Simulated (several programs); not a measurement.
# What each method gives for CsCdBr3 (P6_3/mmc)

CsCdBr3 (started from an entry of an open crystallographic database), relaxed with r2SCAN in the unnamed code, was computed with several methods. Space group P6_3/mmc (No. 194), hexagonal; conventional cell a = 7.766 Å, c = 6.764 Å, 35.33 Å³ an atom. Around Cs lie 12 Br at 3.88–4.07 Å; around Cd lie 6 Br at 2.79 Å; around Br lie 2 Cd at 2.79 Å and 4 Cs at 3.88–4.07 Å. (Simulation; spin polarisation is off.)

```
Cs Cd Br
1.0
     7.76606    0.00000    0.00000
    -3.88303    6.72560    0.00000
     0.00000    0.00000    6.76445
Cs Cd Br
2 2 6
Direct
  0.66667 0.33333 0.25000
  0.33333 0.66667 0.75000
  0.00000 0.00000 0.00000
  0.00000 0.00000 0.50000
  0.16482 0.83518 0.25000
  0.32964 0.16482 0.75000
  0.16482 0.32964 0.25000
  0.83518 0.16482 0.75000
  0.67036 0.83518 0.25000
  0.83518 0.67036 0.75000
```

Gaps and times are for a single point on this cell; volume and bulk modulus come from each method's own relaxation or energy curve at fixed shape, which is too stiff where a cell has free coordinates or axes. Times are rough, from shared hosts (Arm Neoverse V2; Intel Xeon 6975P-C). A double dagger marks a value from a curve with shape and coordinates held. PM6 (MOPAC), PM7 (MOPAC), GFN1-xTB (tblite), GFN2-xTB (tblite) treat a cluster of cells at its zone centre, which samples few k points: where these miss a band edge, the gap comes out too large for that reason alone. Gaps from k meshes are read at a limited set of points (mesh, symmetry points, PBE's band edges), so each method's own least gap may be somewhat smaller. xTB and the PM methods were fitted mostly to molecules, and can miss a solid's gap by electronvolts. Minimal bases can be far off for gaps. Times of the plane-wave ladder aren't listed, since it ran on unlike processors and cards. d marks a direct gap, i an indirect one (no mark: not told apart), a dash a value that wasn't computed or didn't pass its checks.

```
                              method              kind  gap (eV)  own volume (Å³/atom)  bulk modulus (GPa)  atoms computed  processor time
                              PBEsol         semilocal         –                 33.70                   –              10               –
                   GFN1-xTB (tblite)     tight binding      2.01                     –                   –         cluster               –
                   GFN2-xTB (tblite)     tight binding      4.35                     –                   –         cluster               –
light PBE (260 eV and a coarse mesh)  light plane-wave    3.00 d                     –                   –              10           5.8 s
                         PM6 (MOPAC)    semi-empirical      6.37                     –                   –         cluster               –
                         PM7 (MOPAC)    semi-empirical      7.37                34.52‡                 55‡         cluster               –
                      PBE/SZV (CP2K)       small basis    2.80 d                     –                   –              10               –
                                 LDA         semilocal    2.66 d                 31.14                   –              10               –
                                 PBE         semilocal    2.97 d                 37.37                 23‡              10               –
                     PBE/DZVP (CP2K)       small basis    3.03 d                37.35‡                 23‡              10               –
                              r2SCAN         semilocal    3.60 d                 35.33                 28‡              10               –
                             PBE+SOC         semilocal    2.84 d                     –                   –              10               –
                               HSE06            hybrid    4.14 d                     –                   –              10               –
                                PBE0            hybrid    4.83 d                     –                   –              10               –
                        Hartree-Fock    exact exchange   10.95 d                     –                   –              10               –
                            DDH-PBE0            hybrid    5.18 d                     –                   –              10               –
```

Against HSE06 (4.14 eV) and with closed or daggered gaps left aside, the nearest gap at the points sampled is that of GFN2-xTB (tblite) (+0.21 eV) and the farthest that of Hartree-Fock (+6.81 eV). HSE06 is only a yardstick of convenience: for gaps this wide it usually falls short of measured ones, so a larger value can be the better one.

Volumes against r2SCAN's: PBEsol -4.6 %, LDA -11.9 %, PBE +5.8 %.

Runs without a result: GLLB-SC (GPAW) (single point, out of time).

Only the rows marked +SOC include spin-orbit coupling.
